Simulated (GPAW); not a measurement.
# HgSe (F-43m) in GPAW: a series of runs, part 2 of 2

GPAW 26.7.0. Earlier steps stand in the parts before.

### Step 4. Band structure, PBE

run.py reads:

```python
from ase.dft.bandgap import bandgap
from ase.io import write
from ase.spacegroup import crystal
from ase.units import GPa
from gpaw import GPAW, PW, setup_paths

setup_paths.insert(0, '.')

# Hg 4a
# Se 4c
atoms = crystal(['Hg', 'Se'],
                basis=[[0.0, 0.0, 0.0],
                       [0.25, 0.25, 0.25]],
                spacegroup=216, setting=1,  # F-43m
                cellpar=[6.078, 6.078, 6.078, 90.0, 90.0, 90.0],
                primitive_cell=True)

calc = GPAW(mode=PW(600),
            xc='PBE',
            kpts={'size': (6, 6, 6), 'gamma': True},
            occupations={'name': 'fermi-dirac', 'width': 0.05},
            nbands=18,
            convergence={'density': 1e-05, 'energy': 1e-05},
            maxiter=150,
            txt='gpaw.txt')
atoms.calc = calc
energy = atoms.get_potential_energy()
forces = atoms.get_forces()
stress = atoms.get_stress()
calc.write('gs.gpw')
write('result.traj', atoms)
print(f'Energy: {energy:.6f} eV')
print('Forces (eV/A):')
print(forces.round(4))
print('Stress (GPa):', (stress / GPa).round(3))
print('Fermi level:', round(calc.get_fermi_level(), 4), 'eV')
print(f'Gap: {bandgap(calc)[0]:.4f} eV, direct: {bandgap(calc, direct=True)[0]:.4f} eV')

path = atoms.cell.bandpath('GXWKGLUWLK,UX', npoints=80, eps=1e-4)
bs_calc = calc.fixed_density(kpts=path, symmetry='off', nbands=30,
                             convergence={'bands': 'CBM+6.0', 'eigenstates': 1e-6}, txt='bands.txt')
bs = bs_calc.band_structure()
bs.write('bs.json')
print(f'Gap on the path: {bandgap(bs_calc)[0]:.4f} eV')
```

Potentials or basis: PAW data sets generated in the run's folder for this functional, pw.

Command:

```
> gpaw-setup -f PBE Hg Se
> OMP_NUM_THREADS=1 python run.py
```

gpaw.txt:

```text
__  _  _
 | _ |_)|_||  |
 |__||  | ||/\| - 26.7.0

Input parameters:
  mode=PW(ecut=600.0),
  convergence={'density': 1e-05, 'energy': 1e-05},
  kpts=MonkhorstPack(size=(6, 6, 6), gamma=True),
  maxiter=150,
  nbands=18,
  occupations=Occupations(name='fermi-dirac', width=0.05),
  xc=XC(name='PBE')

Diagonalizing LCAO Hamiltonian
Converting LCAO to pw mode

            Se

       Hg

Atoms  # Å, Bohr magnetons
|   | symbol |        x |        y |        z |    initial magnetic moments |
|---|--------|----------|----------|----------|-----------------------------|
| 0 |     Hg | 0.000000 | 0.000000 | 0.000000 | ( 0.0000,  0.0000,  0.0000) |
| 1 |     Se | 1.519500 | 1.519500 | 1.519500 | ( 0.0000,  0.0000,  0.0000) |

Unit cell  # Å
| periodic |        x |        y |        z |  lengths |    angles |
|----------|----------|----------|----------|----------|-----------|
|      yes | 0.000000 | 3.039000 | 3.039000 | 4.297795 | 60.000000 |
|      yes | 3.039000 | 0.000000 | 3.039000 | 4.297795 | 60.000000 |
|      yes | 3.039000 | 3.039000 | 0.000000 | 4.297795 | 60.000000 |

Number of symmetries: 24
Symmetry operations  # r_c * U_cc + t_c -> r_c
|    | kind |            matrix            |
|----|------|------------------------------|
|  0 |  E   |  1, 0, 0,  0, 1, 0,  0, 0, 1 |
|  1 |  σ   |  1, 0, 0,  0, 0, 1,  0, 1, 0 |
|  2 |  σ   |  1, 0,-1,  0, 1,-1,  0, 0,-1 |
|  3 |  C3  |  1, 0,-1,  0, 0,-1,  0, 1,-1 |
|  4 |  C3  |  1,-1, 0,  0,-1, 1,  0,-1, 0 |
|  5 |  σ   |  1,-1, 0,  0,-1, 0,  0,-1, 1 |
|  6 |  σ   |  0, 1, 0,  1, 0, 0,  0, 0, 1 |
|  7 |  C3  |  0, 1, 0,  0, 0, 1,  1, 0, 0 |
|  8 |  C2  |  0, 1,-1,  1, 0,-1,  0, 0,-1 |
|  9 |  S4  |  0, 1,-1,  0, 0,-1,  1, 0,-1 |
| 10 |  C3  |  0, 0, 1,  1, 0, 0,  0, 1, 0 |
| 11 |  σ   |  0, 0, 1,  0, 1, 0,  1, 0, 0 |
| 12 |  S4  |  0, 0,-1,  1, 0,-1,  0, 1,-1 |
| 13 |  C3  |  0, 0,-1,  0, 1,-1,  1, 0,-1 |
| 14 |  S4  |  0,-1, 1,  1,-1, 0,  0,-1, 0 |
| 15 |  C2  |  0,-1, 1,  0,-1, 0,  1,-1, 0 |
| 16 |  C3  |  0,-1, 0,  1,-1, 0,  0,-1, 1 |
| 17 |  S4  |  0,-1, 0,  0,-1, 1,  1,-1, 0 |
| 18 |  S4  | -1, 1, 0, -1, 0, 1, -1, 0, 0 |
| 19 |  C3  | -1, 1, 0, -1, 0, 0, -1, 0, 1 |
| 20 |  C3  | -1, 0, 1, -1, 1, 0, -1, 0, 0 |
| 21 |  S4  | -1, 0, 1, -1, 0, 0, -1, 1, 0 |
| 22 |  σ   | -1, 0, 0, -1, 1, 0, -1, 0, 1 |
| 23 |  C2  | -1, 0, 0, -1, 0, 1, -1, 1, 0 |

BZ-sampling:
  Number of BZ points: 216
  Number of IBZ points: 16

  Monkhorst-Pack size: [6, 6, 6]
  Monkhorst-Pack shift: [0.08333333333333333, 0.08333333333333333, 0.08333333333333333]

K-points  # in reciprocal-cell coordinates
|     |                                coordinates |     weight |
|-----|--------------------------------------------|------------|
|   0 | (  0.00000000,   0.00000000,   0.00000000) | 0.00462963 |
|   1 | (  0.16666667,   0.16666667,   0.00000000) | 0.02777778 |
|   2 | (  0.16666667,   0.16666667,   0.16666667) | 0.03703704 |
|   3 | (  0.33333333,   0.16666667,   0.16666667) | 0.05555556 |
|   4 | (  0.33333333,   0.33333333,  -0.33333333) | 0.05555556 |
|   5 | (  0.33333333,   0.33333333,   0.00000000) | 0.02777778 |
|   6 | (  0.33333333,   0.33333333,   0.16666667) | 0.11111111 |
|   7 | (  0.33333333,   0.33333333,   0.33333333) | 0.03703704 |
|   8 | (  0.50000000,   0.33333333,  -0.33333333) | 0.11111111 |
|   9 | (  0.50000000,   0.33333333,  -0.16666667) | 0.05555556 |
| ... |                                            |            |
|  15 | (  0.50000000,   0.50000000,   0.50000000) | 0.01851852 |

Plane wave coefficients: 1895
Cutoff: 600.0 eV

Spin-components: 1 (collinear spins)
Bands:           18
Projectors:      11
Spin-degeneracy: 2
Datatype:        complex128

Density:
  Valence electrons: 24.0
  Components: 1
  Grid points: [25 25 25]
  Charge: 0.0  # |e|

Potential:
  Grid points: [25 25 25]

species:
  Hg:
    name:    Mercury
    Z:       80.0
    valence: 18
    core:    62
    charge:  0.0  # [|e|]
    compensation charges:
      type: gauss
      rc: 0.41  # [Å]
      lmax: 2
    cutoffs:
      filter: 2.17  # [Å]
      core: 2.06  # [Å]
    projectors
    | kind |    occ | energy [eV] | rcut [Å] |
    |------|--------|-------------|----------|
    |   6s |  2.000 |      -6.783 |    1.307 |
    |   5p |  6.000 |     -66.572 |    1.291 |
    |   6p |  0.000 |      -1.056 |    1.291 |
    |   5d | 10.000 |      -9.891 |    1.302 |
    |    s |        |      20.429 |    1.307 |
    |    d |        |      17.320 |    1.302 |

    Using partial waves for Hg as LCAO basis

  Se:
    name:    Selenium
    Z:       34.0
    valence: 6
    core:    28
    charge:  0.0  # [|e|]
    compensation charges:
      type: gauss
      rc: 0.27  # [Å]
      lmax: 2
    cutoffs:
      filter: 1.77  # [Å]
      core: 2.67  # [Å]
    projectors
    | kind |    occ | energy [eV] | rcut [Å] |
    |------|--------|-------------|----------|
    |   4s |  2.000 |     -17.277 |    0.847 |
    |   4p |  4.000 |      -6.512 |    1.005 |
    |    s |        |       9.934 |    0.847 |
    |    p |        |      20.699 |    1.005 |
    |    d |        |       0.000 |    0.847 |

    Using partial waves for Se as LCAO basis

Reference energy: -599259.314482  # eV

eigensolver:
  PPCG
  Converge bands: occupied
  niter=2

density mixing:
  MSR1-Mixer
  Pratt-step length: 0.05
  Maximum mixing coefficient: 0.75
  Old densities: 10
  SVD Regularization: 0.005
  Good broyden scale: 1.0
  Trust region scale: 1.0
  Backstep threshold: 4.0
  History deletion threshold: 6.0
  Fourier metric: weight=20.0, sigma=0.015

occupation numbers:
  Fermi-Dirac:
    width: 0.0500  # eV

poisson solver:
  ecut: 4800.0  # eV

xc functional:
  name: PBE with 2 nearest neighbor stencil

convergence criteria:
- Maximum integral of absolute [dens]ity change: 1e-05 electrons / valence electron
- Maximum [total energy] change in last 3 cyles: 1e-05 eV / valence electron
- Maximum integral of absolute [eigenst]ate change: 4e-08 eV^2 / valence electron
maximum number of iterations: 150

SCF iterations
|iter     | |      energy | eigst |  dens |
|---------|-|-------------|-------|-------|
|iter:   1| |   -4.999323 | -0.16 |       |
|iter:   2| |   -4.939691 | -2.22 | -1.36 |
|iter:   3| |   -4.784629 | -1.79 | -1.41 |
|iter:   4| |   -4.799174 | -2.64 | -1.90 |
|iter:   5| |   -4.804347 | -3.16 | -2.29 |
|iter:   6| |   -4.804646 | -4.59 | -3.24 |
|iter:   7| |   -4.804704 | -5.06 | -3.69 |
|iter:   8| |   -4.804705c| -6.66 | -4.33 |
|iter:   9| |   -4.804705c| -7.47c| -4.98 |
|iter:  10| |   -4.804705c| -7.93c| -5.54c|

Converged in 10 steps
Energy contributions relative to reference atoms: (reference = -599259.314482)

Energy contributions:
  Kinetic:          34.715972
  Coulomb:         -28.983944
  Zero:             -2.204333
  External:          0.000000
  Xc:               -8.331903
  Entropy:          -0.000993
  Spinorbit:         0.000000
  ----------------------------
  Free energy:      -4.805201
  Extrapolated:     -4.804705

dipole moment: (-24.308111, -24.308111, -24.308111)  # |e|*Ang

Fermi level: 4.510
Eigenvalues  # (at kpt = [0.000, 0.000, 0.000])
| band index |      eig [eV] | occ [0-2] |
|------------|---------------|-----------|
|          0 |       -58.588 |     2.000 |
|        ... |               |           |
|          5 |        -2.812 |     2.000 |
|          6 |        -2.812 |     2.000 |
|          7 |        -2.093 |     2.000 |
|          8 |        -2.093 |     2.000 |
|          9 |         3.654 |     2.000 |
|         10 |         4.472 |     1.358 |
|         11 |         4.472 |     1.358 |
|         12 |         4.472 |     1.358 |
|         13 |         9.982 |     0.000 |
|         14 |         9.982 |     0.000 |
|         15 |         9.982 |     0.000 |
|         16 |        13.113 |     0.000 |
|         17 |        15.810 |     0.000 |

No gap
No difference between direct/indirect transitions

Forces  # eV/Ang
|        x |        y |        z |
|----------|----------|----------|
| -0.00000 | -0.00000 | -0.00000 |  # Hg   0
|  0.00000 | -0.00000 |  0.00000 |  # Se   1

Stress tensor  # eV/Ang^3
|         x |         y |         z |
|-----------|-----------|-----------|
| -0.031956 | -0.000000 | -0.000000 |
| -0.000000 | -0.031956 |  0.000000 |
| -0.000000 |  0.000000 | -0.031956 |

# Writing to gs.gpw (mode='')
```

What came out:

- Free energy: -4.8052 eV
- Pressure: 5.1 GPa
- Band gap along the path: none (metal or under the smearing width)

Levels at the corners of the path, in eV from the Fermi level:
```
point  band 9  band 10  band 11  band 12  band 13  band 14  band 15  band 16
    Γ   -6.60    -0.86    -0.04    -0.04    -0.04     5.47     5.47     5.47
    X   -6.22    -5.09    -2.35    -2.35     2.84     2.96     8.44     9.84
    W   -5.97    -5.28    -2.79    -2.47     3.70     5.09     6.07     7.43
    K   -6.05    -5.24    -2.94    -1.93     2.98     4.47     7.93     8.20
    Γ   -6.60    -0.86    -0.04    -0.04    -0.04     5.47     5.47     5.47
    L   -6.26    -5.51    -1.02    -1.02     1.17     6.23     6.23     6.97
    U   -6.05    -5.24    -2.94    -1.93     2.98     4.47     7.93     8.20
    W   -5.97    -5.28    -2.79    -2.47     3.70     5.09     6.07     7.43
    L   -6.26    -5.51    -1.02    -1.02     1.17     6.23     6.23     6.97
    K   -6.05    -5.24    -2.94    -1.93     2.98     4.47     7.93     8.20
    U   -6.05    -5.24    -2.94    -1.93     2.98     4.47     7.93     8.20
    X   -6.22    -5.09    -2.35    -2.35     2.84     2.96     8.44     9.84
```

Caveat: spin-orbit coupling is left out, which moves the levels of the heavy elements.
